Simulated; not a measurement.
## Hf: the effect of target pressure

Crystal: Hf.

```
Hf
1.0
     3.19670    0.00000    0.00000
    -1.59835    2.76842    0.00000
     0.00000    0.00000    5.05780
Hf
2
Cartesian
  1.5984 0.9228 3.7934
  0.0000 1.8456 1.2645
```

Alike in all runs:

| Item | Value |
| --- | --- |
| Program | unnamed code |
| Task | relaxation of cell and atoms |
| Functional | PBE |
| Potentials or basis | built-in PAW |
| Cutoff | 420 eV (not typed: the program's choice for these potentials) |
| k mesh | 10 × 10 × 5 |
| Occupations | fermi-dirac, width 0.05 eV |
| Spin | no spin polarisation |

Each run relaxes the cell or the atoms first.

| target pressure | target pressure | relaxed volume (Å³/atom) |
| --- | --- | --- |
| 10 GPa | 10 GPa | 20.74 |
| 20 GPa | 20 GPa | ? |
| 30 GPa | 30 GPa | 18.44 |

Question: What does the run with target pressure 20 GPa give?

Answer: Relaxed volume 19.45 Å³/atom.

Caveats: the plane-wave basis is chosen anew once the cell has moved, so the energies of steps on either side of that aren't comparable; the volume moved by over 15 % (some runs).

Cost: 3 timed runs behind this (PBE cell relaxation; inputs of 2 atoms) took 11 to 12 s of wall time each, on 2 threads of Arm Neoverse V1. Launch command: `dft run input.yaml --threads 2 --pin off --max-ram 5632MiB --backend cpu --events-out ev --progress --plain --runs-dir out`. The hosts were shared with other jobs. The program was a development build.
